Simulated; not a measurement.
# CdAg (Pm-3m)

The calculation used an electronic-structure code, DFT PBEsol, scalar-relativistic, plane waves, PAW.

Cutoff 420 eV; k points 12×12×12 on the computed 2-atom cell (Γ-centred); Gaussian smearing, width 0.10 eV; no spin polarisation.

The structure is relaxed at this level of theory with its symmetry kept. Whether it is the stable form of this composition wasn't checked.

```cif
data_structure
_symmetry_space_group_name_H-M 'Pm-3m'
_symmetry_Int_Tables_number 221
_cell_length_a 3.3097
_cell_length_b 3.3097
_cell_length_c 3.3097
_cell_angle_alpha 90.000
_cell_angle_beta 90.000
_cell_angle_gamma 90.000
_cell_volume 36.26
loop_
_atom_site_label
_atom_site_type_symbol
_atom_site_symmetry_multiplicity
_atom_site_Wyckoff_symbol
_atom_site_fract_x
_atom_site_fract_y
_atom_site_fract_z
_atom_site_occupancy
Cd1 Cd 1 b 0.50000 0.50000 0.50000 1
Ag1 Ag 1 a 0.00000 0.00000 0.00000 1
```

| Quantity | Value |
| --- | --- |
| Space group | Pm-3m (No. 221) |
| Volume per atom | 18.13 Å³ |
| Formation energy from the elements' standard states (uncorrected) | -0.079 eV/atom |
| Kohn–Sham band gap | none (metal) |
| Density of states at the Fermi level | 0.51 states/eV per cell |
| Bulk modulus | 97 GPa |
| Its pressure derivative | 5.6 |
| Bader charges (e) | Cd (1 in the cell) 0.23, Ag (1 in the cell) -0.23 |

Time and hardware: 11 of the runs behind this took 1.3 to 18 s of wall time each (median 3.4 s), on 1 to 4 threads of Arm Neoverse V1 or Arm Neoverse V2 (where recorded). Of these: PBEsol single point (8 runs), 3.2 to 18 s each on one thread; PBEsol cell relaxation, 16 s on one thread. Each time covers all that its run computed. Some hosts were shared, so the times are rough. The program was a development build.
